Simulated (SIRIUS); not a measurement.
CdI2 under changes of volume

One of the cells (35.663 Å³/atom); the others are scaled copies at fixed shape and fractional positions:

```
I Cd
1.0
     4.24400    0.00000    0.00000
    -2.12200    3.67541    0.00000
     0.00000    0.00000    6.85900
I Cd
2 1
Direct
  0.66667 0.33333 0.75080
  0.33333 0.66667 0.24920
  0.00000 0.00000 0.00000
```

| Item | Value |
| --- | --- |
| Program | SIRIUS 7.12.0 |
| Functional | PBEsol |
| Potentials or basis | PseudoDojo 0.4.1 PBEsol standard (scalar relativistic) |
| Cutoff | 1388 eV |
| Density cutoff | 5552 eV |
| k mesh | 7 × 7 × 4 |
| Occupations | fermi-dirac, width 0.05 eV |
| Spin | no spin polarisation |

| volume (Å³/atom) | energy over the lowest point (meV/atom) | pressure (GPa) | gap on the mesh (eV) | largest force (eV/Å) |
| --- | --- | --- | --- | --- |
| 33.523 | 10.41 | 2.0 | 2.39 | 0.286 |
| 34.237 | ? | ? | ? | ? |
| 34.950 | 0.02 | 0.3 | 2.36 | 0.029 |
| 35.663 | 0.00 | -0.4 | 2.34 | 0.084 |
| 36.377 | 2.92 | -1.0 | 2.31 | 0.187 |
| 37.090 | 8.44 | -1.5 | 2.25 | 0.282 |
| 37.803 | 16.27 | -2.0 | 2.19 | 0.369 |

Q: What does the run at 34.237 Å³/atom give?

A: Energy over the lowest point 3.35 meV/atom; pressure 1.1 GPa; gap on the mesh 2.37 eV; largest force 0.152 eV/Å.

Worked out: A Birch-Murnaghan fit of order 3 (a polynomial in V^(-2/3)) to the other rows has its minimum at 35.31 Å³/atom with B0 = V·E''(V) = 35 GPa and B' = 4.9 at fixed shape and positions, which overstates the stiffness. It gives 3.35 meV/atom at 34.237 Å³/atom, against the run's 3.35, and -dE/dV = 1.1 GPa, against 1.1. A parabola through the other rows of the gap, of slope -0.478 eV per unit of ln V there, gives 2.38 eV, against the run's 2.37.

Energies are extrapolated to zero smearing.

Caveats: spin-orbit coupling is left out, which moves the levels of the heavy elements; an odd mesh through Γ misses points on the zone boundary, where band edges often lie; this functional lacks dispersion, which binds the layers, so the pressure and a relaxed spacing across them are unreliable.

Time and hardware: 7 timed runs behind this (PBEsol single point; inputs of 3 atoms) took 63 to 77 s of wall time each (median 70 s), on 4 threads of Intel Xeon 6975P-C (Granite Rapids). The hosts were shared with other jobs, which can slow a run.
